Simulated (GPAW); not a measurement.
# BAs (F-43m) in GPAW: settings compared

One crystal, BAs, is run at these levels: vdW-DF2, vdW-DF-cx, M06-L, LDA; tasks: equation of state, band structure.

Program: GPAW 26.7.0. These are calculated values, not measurements. Logs are shortened: lines on timing, memory, paths and dates and some standing lists are left out, and cuts for length are marked. The log counts tension as positive stress, the text compression.

**What was measured.**

From “Basic Physical Properties of Cubic Boron Arsenide”, 2019, arxiv:1911.11281, for a bulk crystal of BAs: bulk modulus 148 GPa.

The results are compared with them further down.

### 1 The structure

Symmetry: F-43m, No. 216, cubic system. Conventional cell: a = 4.777 Å, b = 4.777 Å, c = 4.777 Å, α = 90.00°, β = 90.00°, γ = 90.00°. As (site symmetry -43m) is surrounded by 4 B at 2.07 Å. B (site symmetry -43m) is surrounded by 4 As at 2.07 Å.

### 2 Equation of state, vdW-DF2

The input, run.py:

```python
from ase.eos import EquationOfState
from ase.io import Trajectory, read
from ase.units import GPa
from gpaw import GPAW, PW

atoms = read('POSCAR')

traj = Trajectory('eos.traj', 'w')
volumes, energies = [], []
for x in [0.94, 0.96, 0.98, 1.0, 1.02, 1.04, 1.06]:
    a = atoms.copy()
    a.set_cell(atoms.cell * x**(1 / 3), scale_atoms=True)
    calc = GPAW(mode=PW(800),
                xc={'name': 'vdW-DF2', 'backend': 'libvdwxc'},
                kpts={'size': (8, 8, 8), 'gamma': True},
                occupations={'name': 'fermi-dirac', 'width': 0.05},
                nbands=11,
                convergence={'density': 1e-05, 'energy': 1e-05},
                maxiter=150,
                txt=f'eos-{x:.2f}.txt')
    a.calc = calc
    energies.append(a.get_potential_energy(force_consistent=True))
    volumes.append(a.get_volume())
    calc.write(f'eos-{x:.2f}.gpw')
    traj.write(a)
    print(f'{x:.2f} {volumes[-1]:10.4f} A^3 {energies[-1]:14.6f} eV', flush=True)

v0, e0, B = EquationOfState(volumes, energies, eos='birchmurnaghan').fit()
print(f'V0 = {v0:.4f} A^3, E0 = {e0:.6f} eV, B0 = {B / GPa:.2f} GPa')
```

The input, POSCAR:

```
BAs
1.0
    0.0000000000      2.3885000000      2.3885000000
    2.3885000000      0.0000000000      2.3885000000
    2.3885000000      2.3885000000      0.0000000000
As B
1 1
Direct
    0.7500000000      0.7500000000      0.7500000000
    0.0000000000      0.0000000000      0.0000000000
```

Potentials or basis: GPAW PAW data sets (gpaw-data 1.2.1), pw.

Command:

```sh
$ OMP_NUM_THREADS=1 python run.py
```

Log:

```text
__  _  _
 | _ |_)|_||  |
 |__||  | ||/\| - 26.7.0

Input parameters:
  mode=PW(ecut=800.0),
  convergence={'density': 1e-05, 'energy': 1e-05},
  kpts=MonkhorstPack(size=(8, 8, 8), gamma=True),
  maxiter=150,
  nbands=11,
  occupations=Occupations(name='fermi-dirac', width=0.05),
  xc=XC(name='vdW-DF2', backend='libvdwxc')

Diagonalizing LCAO Hamiltonian
Converting LCAO to pw mode

                  As

       B

Atoms  # Å, Bohr magnetons
|   | symbol |        x |        y |        z |    initial magnetic moments |
|---|--------|----------|----------|----------|-----------------------------|
| 0 |     As | 3.509612 | 3.509612 | 3.509612 | ( 0.0000,  0.0000,  0.0000) |
| 1 |      B | 0.000000 | 0.000000 | 0.000000 | ( 0.0000,  0.0000,  0.0000) |

Unit cell  # Å
| periodic |        x |        y |        z |  lengths |    angles |
|----------|----------|----------|----------|----------|-----------|
|      yes | 0.000000 | 2.339741 | 2.339741 | 3.308894 | 60.000000 |
|      yes | 2.339741 | 0.000000 | 2.339741 | 3.308894 | 60.000000 |
|      yes | 2.339741 | 2.339741 | 0.000000 | 3.308894 | 60.000000 |

Number of symmetries: 24
Symmetry operations  # r_c * U_cc + t_c -> r_c
|    | kind |            matrix            |
|----|------|------------------------------|
|  0 |  E   |  1, 0, 0,  0, 1, 0,  0, 0, 1 |
|  1 |  σ   |  1, 0, 0,  0, 0, 1,  0, 1, 0 |
|  2 |  σ   |  1, 0,-1,  0, 1,-1,  0, 0,-1 |
|  3 |  C3  |  1, 0,-1,  0, 0,-1,  0, 1,-1 |
|  4 |  C3  |  1,-1, 0,  0,-1, 1,  0,-1, 0 |
|  5 |  σ   |  1,-1, 0,  0,-1, 0,  0,-1, 1 |
|  6 |  σ   |  0, 1, 0,  1, 0, 0,  0, 0, 1 |
|  7 |  C3  |  0, 1, 0,  0, 0, 1,  1, 0, 0 |
|  8 |  C2  |  0, 1,-1,  1, 0,-1,  0, 0,-1 |
|  9 |  S4  |  0, 1,-1,  0, 0,-1,  1, 0,-1 |
| 10 |  C3  |  0, 0, 1,  1, 0, 0,  0, 1, 0 |
| 11 |  σ   |  0, 0, 1,  0, 1, 0,  1, 0, 0 |
| 12 |  S4  |  0, 0,-1,  1, 0,-1,  0, 1,-1 |
| 13 |  C3  |  0, 0,-1,  0, 1,-1,  1, 0,-1 |
| 14 |  S4  |  0,-1, 1,  1,-1, 0,  0,-1, 0 |
| 15 |  C2  |  0,-1, 1,  0,-1, 0,  1,-1, 0 |
| 16 |  C3  |  0,-1, 0,  1,-1, 0,  0,-1, 1 |
| 17 |  S4  |  0,-1, 0,  0,-1, 1,  1,-1, 0 |
| 18 |  S4  | -1, 1, 0, -1, 0, 1, -1, 0, 0 |
| 19 |  C3  | -1, 1, 0, -1, 0, 0, -1, 0, 1 |
| 20 |  C3  | -1, 0, 1, -1, 1, 0, -1, 0, 0 |
| 21 |  S4  | -1, 0, 1, -1, 0, 0, -1, 1, 0 |
| 22 |  σ   | -1, 0, 0, -1, 1, 0, -1, 0, 1 |
| 23 |  C2  | -1, 0, 0, -1, 0, 1, -1, 1, 0 |

BZ-sampling:
  Number of BZ points: 512
  Number of IBZ points: 29

  Monkhorst-Pack size: [8, 8, 8]
  Monkhorst-Pack shift: [0.0625, 0.0625, 0.0625]

K-points  # in reciprocal-cell coordinates
|     |                                coordinates |     weight |
|-----|--------------------------------------------|------------|
|   0 | (  0.00000000,   0.00000000,   0.00000000) | 0.00195312 |
|   1 | (  0.12500000,   0.12500000,   0.00000000) | 0.01171875 |
|   2 | (  0.12500000,   0.12500000,   0.12500000) | 0.01562500 |
|   3 | (  0.25000000,   0.12500000,   0.12500000) | 0.02343750 |
|   4 | (  0.25000000,   0.25000000,   0.00000000) | 0.01171875 |
|   5 | (  0.25000000,   0.25000000,   0.12500000) | 0.04687500 |
|   6 | (  0.25000000,   0.25000000,   0.25000000) | 0.01562500 |
|   7 | (  0.37500000,   0.25000000,  -0.37500000) | 0.04687500 |
|   8 | (  0.37500000,   0.25000000,   0.12500000) | 0.04687500 |
|   9 | (  0.37500000,   0.25000000,   0.25000000) | 0.04687500 |
| ... |                                            |            |
|  28 | (  0.50000000,   0.50000000,   0.50000000) | 0.00781250 |

Plane wave coefficients: 1363
Cutoff: 800.0 eV

Spin-components: 1 (collinear spins)
Bands:           11
Projectors:      10
Spin-degeneracy: 2
Datatype:        complex128

Parallelization:
  kpt:    1
  domain: 1
  band:   1

Density:
  Valence electrons: 8.0
  Components: 1
  Grid points: [24 24 24]
  Charge: 0.0  # |e|

Potential:
  Grid points: [24 24 24]

species:
  As:
    name:    Arsenic
    Z:       33.0
    valence: 5
    core:    28
    charge:  0.0  # [|e|]
    compensation charges:
      type: gauss
      rc: 0.33  # [Å]
      lmax: 2
    cutoffs:
      filter: 1.87  # [Å]
      core: 2.96  # [Å]
    projectors
    | kind |    occ | energy [eV] | rcut [Å] |
    |------|--------|-------------|----------|
    |   4s |  2.000 |     -14.487 |    1.058 |
    |   4p |  3.000 |      -5.196 |    1.058 |
    |    s |        |      12.725 |    1.058 |
    |    p |        |      22.016 |    1.058 |
    |    d |        |       0.000 |    1.058 |

    Using partial waves for As as LCAO basis

  B:
    name:    Boron
    Z:       5.0
    valence: 3
    core:    2
    charge:  0.0  # [|e|]
    compensation charges:
      type: gauss
      rc: 0.20  # [Å]
      lmax: 2
    cutoffs:
      filter: 1.14  # [Å]
      core: 1.38  # [Å]
    projectors
    | kind |    occ | energy [eV] | rcut [Å] |
    |------|--------|-------------|----------|
    |   2s |  2.000 |      -9.443 |    0.635 |
    |   2p |  1.000 |      -3.606 |    0.635 |
    |    s |        |      17.768 |    0.635 |
    |    p |        |      23.605 |    0.635 |
    |    d |        |       0.000 |    0.635 |

    Using partial waves for B as LCAO basis

Reference energy: -62172.463167  # eV

eigensolver:
  PPCG
  Converge bands: occupied
  niter=2

density mixing:
  MSR1-Mixer
  Pratt-step length: 0.05
  Maximum mixing coefficient: 0.75
  Old densities: 10
  SVD Regularization: 0.005
  Good broyden scale: 1.0
  Trust region scale: 1.0
  Backstep threshold: 4.0
  History deletion threshold: 6.0
  Fourier metric: weight=20.0, sigma=0.015

occupation numbers:
  Fermi-Dirac:
    width: 0.0500  # eV

poisson solver:
  ecut: 6400.0  # eV

xc functional:
  name: vdW-DF2 with libvdwxc
  Mode: serial
  Semilocal: GGA_X_RPW86+LDA_C_PW with 2 nearest neighbor stencil
  Local blocksize: 48 x 48 x 48
  PAW datasets: PBE

convergence criteria:
- Maximum integral of absolute [dens]ity change: 1e-05 electrons / valence electron
- Maximum [total energy] change in last 3 cyles: 1e-05 eV / valence electron
- Maximum integral of absolute [eigenst]ate change: 4e-08 eV^2 / valence electron
maximum number of iterations: 150

SCF iterations
|iter     | |      energy | eigst |  dens |
|---------|-|-------------|-------|-------|
|iter:   1| |  -86.983986 | -0.05 |       |
|iter:   2| |  -86.805332 | -2.37 | -0.65 |
|iter:   3| |  -86.058131 | -1.39 | -0.69 |
|iter:   4| |  -86.047016 | -2.86 | -1.39 |
|iter:   5| |  -86.047888 | -3.64 | -1.83 |
|iter:   6| |  -86.048096 | -4.68 | -2.41 |
|iter:   7| |  -86.048100 | -6.77 | -3.47 |
|iter:   8| |  -86.048101c| -7.52c| -3.95 |
|iter:   9| |  -86.048101c| -8.10c| -5.06c|

Converged in 9 steps
Energy contributions relative to reference atoms: (reference = -62172.463167)

Energy contributions:
  Kinetic:          37.422248
  Coulomb:         -32.698149
  Zero:              0.025397
  External:          0.000000
  Xc:              -90.797598
  Entropy:          -0.000000
  Spinorbit:         0.000000
  ----------------------------
  Free energy:     -86.048101
  Extrapolated:    -86.048101

dipole moment: (-3.098522, -3.098522, -3.098522)  # |e|*Ang

Fermi level: 9.519
Eigenvalues  # (at kpt = [0.000, 0.000, 0.000])
| band index |      eig [eV] | occ [0-2] |
|------------|---------------|-----------|
|          0 |        -7.012 |     2.000 |
|          1 |         8.808 |     2.000 |
|          2 |         8.808 |     2.000 |
|          3 |         8.808 |     2.000 |
|          4 |        12.339 |     0.000 |
|          5 |        12.339 |     0.000 |
|          6 |        12.339 |     0.000 |
|          7 |        14.318 |     0.000 |
|          8 |        19.277 |     0.000 |
|          9 |        22.519 |     0.000 |
|         10 |        23.911 |     0.000 |

Gap: 1.455 eV
Transition (v -> c):
  (s=0, k=0, n=3, [0.00, 0.00, 0.00]) -> (s=0, k=12, n=4, [0.38, 0.38, 0.00])
Direct/indirect transitions are different
Direct gap: 3.530 eV
Transition at: (s=0, k=0, n=3, [0.00, 0.00, 0.00])
# Writing to eos-0.94.gpw (mode='')
```

It took 53 s on 1 thread of Intel Xeon Platinum 8488C (Sapphire Rapids), shared host; peak memory 0.29 GiB.

Results:

* Equilibrium volume: 14.76 Å³/atom (rough: see the caveat)
* Bulk modulus: 111 GPa (rough)

Energy against volume, from the lowest point:
```
volume (Å³/atom)  energy (meV/atom)
          12.809             113.21
          13.081              79.90
          13.354              53.14
          13.626              32.33
          13.899              16.92
          14.171               6.29
          14.444               0.00
```

Caveat: the minimum lies near or beyond the end of the volumes run; the PAW data sets were made with another functional, which shifts forces and pressure a little.

### 3 Equation of state, vdW-DF-cx

Changes to run.py since step 2:

```diff
@@ -1 +1,3 @@
+import spglib
+from ase import Atoms
 from ase.eos import EquationOfState
@@ -5,3 +7,6 @@
 
-atoms = read('POSCAR')
+atoms = read('BAs.cif')
+cell, positions, numbers = spglib.find_primitive(
+    (atoms.cell[:], atoms.get_scaled_positions(), atoms.numbers), symprec=1e-4)
+atoms = Atoms(numbers, cell=cell, scaled_positions=positions, pbc=True)
 
@@ -13,3 +18,3 @@
     calc = GPAW(mode=PW(800),
-                xc={'name': 'vdW-DF2', 'backend': 'libvdwxc'},
+                xc={'name': 'vdW-DF-cx', 'backend': 'libvdwxc'},
                 kpts={'size': (8, 8, 8), 'gamma': True},
```

The input, BAs.cif:

```cif
data_BAs
_cell_length_a 4.77700000
_cell_length_b 4.77700000
_cell_length_c 4.77700000
_cell_angle_alpha 90.00000000
_cell_angle_beta 90.00000000
_cell_angle_gamma 90.00000000
_space_group_name_H-M_alt 'F-43m'
_space_group_name_Hall 'F -4 2 3'
_space_group_IT_number 216
loop_
_space_group_symop_operation_xyz
'x,y,z'
'y,-x,-z'
'-x,-y,z'
'-y,x,-z'
'x,-y,-z'
'y,x,z'
'-x,y,-z'
'-y,-x,z'
'z,x,y'
'-z,y,-x'
'z,-x,-y'
'-z,-y,x'
'-z,x,-y'
'z,y,x'
'-z,-x,y'
'z,-y,-x'
'y,z,x'
'-x,-z,y'
'-y,z,-x'
'x,-z,-y'
'-y,-z,x'
'x,z,y'
'y,-z,-x'
'-x,z,-y'
'x,y+1/2,z+1/2'
'y,-x+1/2,-z+1/2'
'-x,-y+1/2,z+1/2'
'-y,x+1/2,-z+1/2'
'x,-y+1/2,-z+1/2'
'y,x+1/2,z+1/2'
'-x,y+1/2,-z+1/2'
'-y,-x+1/2,z+1/2'
'z,x+1/2,y+1/2'
'-z,y+1/2,-x+1/2'
'z,-x+1/2,-y+1/2'
'-z,-y+1/2,x+1/2'
'-z,x+1/2,-y+1/2'
'z,y+1/2,x+1/2'
'-z,-x+1/2,y+1/2'
'z,-y+1/2,-x+1/2'
'y,z+1/2,x+1/2'
'-x,-z+1/2,y+1/2'
'-y,z+1/2,-x+1/2'
'x,-z+1/2,-y+1/2'
'-y,-z+1/2,x+1/2'
'x,z+1/2,y+1/2'
'y,-z+1/2,-x+1/2'
'-x,z+1/2,-y+1/2'
'x+1/2,y,z+1/2'
'y+1/2,-x,-z+1/2'
'-x+1/2,-y,z+1/2'
'-y+1/2,x,-z+1/2'
'x+1/2,-y,-z+1/2'
'y+1/2,x,z+1/2'
'-x+1/2,y,-z+1/2'
'-y+1/2,-x,z+1/2'
'z+1/2,x,y+1/2'
'-z+1/2,y,-x+1/2'
'z+1/2,-x,-y+1/2'
'-z+1/2,-y,x+1/2'
'-z+1/2,x,-y+1/2'
'z+1/2,y,x+1/2'
'-z+1/2,-x,y+1/2'
'z+1/2,-y,-x+1/2'
'y+1/2,z,x+1/2'
'-x+1/2,-z,y+1/2'
'-y+1/2,z,-x+1/2'
'x+1/2,-z,-y+1/2'
'-y+1/2,-z,x+1/2'
'x+1/2,z,y+1/2'
'y+1/2,-z,-x+1/2'
'-x+1/2,z,-y+1/2'
'x+1/2,y+1/2,z'
'y+1/2,-x+1/2,-z'
'-x+1/2,-y+1/2,z'
'-y+1/2,x+1/2,-z'
'x+1/2,-y+1/2,-z'
'y+1/2,x+1/2,z'
'-x+1/2,y+1/2,-z'
'-y+1/2,-x+1/2,z'
'z+1/2,x+1/2,y'
'-z+1/2,y+1/2,-x'
'z+1/2,-x+1/2,-y'
'-z+1/2,-y+1/2,x'
'-z+1/2,x+1/2,-y'
'z+1/2,y+1/2,x'
'-z+1/2,-x+1/2,y'
'z+1/2,-y+1/2,-x'
'y+1/2,z+1/2,x'
'-x+1/2,-z+1/2,y'
'-y+1/2,z+1/2,-x'
'x+1/2,-z+1/2,-y'
'-y+1/2,-z+1/2,x'
'x+1/2,z+1/2,y'
'y+1/2,-z+1/2,-x'
'-x+1/2,z+1/2,-y'
loop_
_atom_site_label
_atom_site_type_symbol
_atom_site_symmetry_multiplicity
_atom_site_Wyckoff_symbol
_atom_site_fract_x
_atom_site_fract_y
_atom_site_fract_z
_atom_site_occupancy
As1 As 4 c 0.2500000000 0.2500000000 0.2500000000 1
B1 B 4 a 0.0000000000 0.0000000000 0.0000000000 1
```

Potentials or basis: GPAW PAW data sets (gpaw-data 1.2.1), pw.

Command:

```sh
$ OMP_NUM_THREADS=1 python run.py
```

It took 51 s on 1 thread of Intel Xeon Platinum 8488C (Sapphire Rapids), shared host; peak memory 0.29 GiB.

The run converged. Its results:

```
Equilibrium volume                      : 13.81 Å³/atom
Bulk modulus                            : 136 GPa
Pressure derivative of the bulk modulus : 4.5
```

Energy against volume, from the lowest point:
```
volume (Å³/atom)  energy (meV/atom)
          12.809              35.41
          13.081              18.02
          13.354               6.70
          13.626               0.87
          13.899               0.00
          14.171               3.51
          14.444              10.98
```

Caveat: the PAW data sets were made with another functional, which shifts forces and pressure a little.

### 4 Band structure, M06-L, spin-orbit coupling, no magnetisation

The input, run.py:

```python
import numpy as np
from ase.dft.bandgap import bandgap
from ase.io import read, write
from ase.units import GPa
from gpaw import GPAW, PW
from gpaw.spinorbit import soc_eigenstates

atoms = read('BAs.cif')

calc = GPAW(mode=PW(800),
            xc='M06-L',
            kpts={'size': (8, 8, 8), 'gamma': True},
            occupations={'name': 'fermi-dirac', 'width': 0.05},
            nbands=11,
            convergence={'density': 1e-05, 'energy': 1e-05},
            maxiter=150,
            txt='gpaw.txt')
atoms.calc = calc
energy = atoms.get_potential_energy()
forces = atoms.get_forces()
stress = atoms.get_stress()
calc.write('gs.gpw')
write('result.traj', atoms)
print(f'Energy: {energy:.6f} eV')
print('Forces (eV/A):')
print(forces.round(4))
print('Stress (GPa):', (stress / GPa).round(3))
print('Fermi level:', round(calc.get_fermi_level(), 4), 'eV')
print(f'Gap: {bandgap(calc)[0]:.4f} eV, direct: {bandgap(calc, direct=True)[0]:.4f} eV')

path = atoms.cell.bandpath('GXWKGLUWLK,UX', npoints=80, eps=1e-4)
bs_calc = calc.fixed_density(kpts=path, symmetry='off', nbands=19,
                             convergence={'bands': 'CBM+6.0', 'eigenstates': 1e-6}, txt='bands.txt')
bs = bs_calc.band_structure()
bs.write('bs.json')
print(f'Gap on the path: {bandgap(bs_calc)[0]:.4f} eV')

soc = soc_eigenstates(bs_calc, theta=54.7, phi=45, ignore_xc_potential=True)
np.savetxt('soc_bands.dat', soc.eigenvalues(), fmt='%.4f')
mesh = soc_eigenstates('gs.gpw', theta=54.7, phi=45, ignore_xc_potential=True)
np.savetxt('soc_mesh.dat', mesh.eigenvalues(), fmt='%.4f')
print('Fermi level with spin-orbit coupling:', round(mesh.fermi_level, 4), 'eV')
```

The input, BAs.cif:

```cif
data_BAs
_cell_length_a 3.37784909
_cell_length_b 3.37784909
_cell_length_c 3.37784909
_cell_angle_alpha 60.00000000
_cell_angle_beta 60.00000000
_cell_angle_gamma 60.00000000
_space_group_name_H-M_alt 'P1'
_space_group_name_Hall 'P 1'
_space_group_IT_number 1
loop_
_space_group_symop_operation_xyz
'x,y,z'
loop_
_atom_site_label
_atom_site_type_symbol
_atom_site_symmetry_multiplicity
_atom_site_Wyckoff_symbol
_atom_site_fract_x
_atom_site_fract_y
_atom_site_fract_z
_atom_site_occupancy
As1 As 1 a 0.7500000000 0.7500000000 0.7500000000 1
B1 B 1 a 0.0000000000 0.0000000000 0.0000000000 1
```

Command:

```sh
$ OMP_NUM_THREADS=1 python run.py
```

Run time: 83 s. Hardware: 1 thread of Intel Xeon Platinum 8488C (Sapphire Rapids), shared host; peak memory 0.3 GiB.

The run converged. Its results:

```yaml
Free_energy: -18.4758 eV
Pressure: 1.9 GPa
Band_gap_on_the_k_mesh: 1.18 eV, indirect (least direct gap 3.18 eV)
Band_gap_along_the_path: 1.17 eV, indirect (least direct gap 3.18 eV)
```

Levels at the corners of the path, in eV from the valence-band top:
| point | band 6 | band 7 | band 8 | band 9 | band 10 | band 11 |
| --- | --- | --- | --- | --- | --- | --- |
| Γ | 0.00 | 0.00 | 0.00 | 3.18 | 3.18 | 3.41 |
| X | -4.37 | -4.24 | -4.24 | 1.45 | 1.45 | 1.45 |
| W | -5.64 | -5.45 | -5.43 | 5.40 | 5.41 | 6.16 |
| K | -6.15 | -3.70 | -3.69 | 2.07 | 2.09 | 5.68 |
| Γ | 0.00 | 0.00 | 0.00 | 3.18 | 3.18 | 3.41 |
| L | -2.06 | -1.91 | -1.91 | 2.74 | 2.74 | 4.92 |
| U | -6.15 | -3.70 | -3.69 | 2.07 | 2.09 | 5.68 |
| W | -5.64 | -5.45 | -5.43 | 5.40 | 5.41 | 6.16 |
| L | -2.06 | -1.91 | -1.91 | 2.74 | 2.74 | 4.92 |
| K | -6.15 | -3.70 | -3.69 | 2.07 | 2.09 | 5.68 |
| U | -6.15 | -3.70 | -3.69 | 2.07 | 2.09 | 5.68 |
| X | -4.37 | -4.24 | -4.24 | 1.45 | 1.45 | 1.45 |

Caveat: spin-orbit coupling was added after a scalar SCF, so levels and gaps hold it while energy, forces, pressure and moments don't; this program's spin-orbit splittings come out too wide for heavy elements; the PAW data sets were made with another functional, which shifts forces and pressure a little.

(Part 1 of 2 ends here.)
